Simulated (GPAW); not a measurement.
Crystal: WS2 (Tungstenite).

```
W S
1.0
     3.18000    0.00000    0.00000
    -1.59000    2.75396    0.00000
     0.00000    0.00000   12.50000
W S
2 4
Cartesian
  1.5900 0.9180 9.3750
  0.0000 1.8360 3.1250
  1.5900 0.9180 4.6875
  0.0000 1.8360 10.9375
  1.5900 0.9180 1.5625
  0.0000 1.8360 7.8125
```

| Item | Value |
| --- | --- |
| Program | GPAW 26.7.0 |
| Task | relaxation of cell and atoms |
| Functional | RPBE |
| Potentials or basis | the program's PAW data sets (release 1.2.1) made for this functional |
| Cutoff | 600 eV |
| Basis | pw |
| k mesh | 6 × 6 × 2 |
| Occupations | fermi-dirac, width 0.05 eV |
| Spin | no spin polarisation |

At the start: pressure 5.2 GPa; volume 18.24 Å³/atom.

**Question.** Where does the relaxation end?

**Answer.** Over 15 steps the energy falls by 46.3 meV/atom and the volume is 23.16 Å³/atom (+26.9 %); space group P6_3/mmc (No. 194, to 0.05 Å).

The path:
```csv
step,energy change (eV),largest force (eV/Å),pressure (GPa),volume (Å³)
1,0.0000,0.2673,5.24,109.47
2,-0.0172,0.1048,4.13,109.94
3,-0.0412,0.2613,1.45,111.36
4,-0.0482,0.3123,0.86,111.93
5,-0.0776,0.3688,-0.94,114.76
6,-0.0964,0.2499,-1.37,116.87
7,-0.1077,0.0531,-0.94,118.12
8,-0.1140,0.0710,-0.39,118.45
9,-0.1263,0.2350,0.54,118.90
10,-0.1486,0.3948,1.63,119.97
11,-0.1874,0.4779,2.54,122.59
12,-0.2249,0.3819,2.35,125.95
13,-0.2546,0.2014,1.47,130.02
14,-0.2713,0.0566,0.54,134.68
15,-0.2777,0.0083,0.09,138.96
```

Final structure:
```yaml
crystal:
  lattice:
    - [3.21043, 0.00000, 0.00000]
    - [-1.60521, 2.78031, 0.00000]
    - [0.00000, 0.00000, 15.56771]
  atoms:
    - { symbol: W, position: [0.66667, 0.33333, 0.75000] }
    - { symbol: W, position: [0.33333, 0.66667, 0.25000] }
    - { symbol: S, position: [0.66667, 0.33333, 0.35114] }
    - { symbol: S, position: [0.33333, 0.66667, 0.85114] }
    - { symbol: S, position: [0.66667, 0.33333, 0.14886] }
    - { symbol: S, position: [0.33333, 0.66667, 0.64886] }
```

Caveat: the k mesh is coarse; the real-space grid changes only in steps as the cell moves; the volume moved by over 15 % at a fixed basis, so the end points are rough; this functional lacks dispersion, which binds the layers, so the pressure and a relaxed spacing across them are unreliable, and here the layers came unbound; the volume moved by +27 % from the deposited cell, more than functionals usually miss.

Cost: a run of the RPBE cell relaxation behind this (6 atoms in its input) took 15 min of wall time on one thread of Arm Neoverse V1. The host was shared with other jobs.
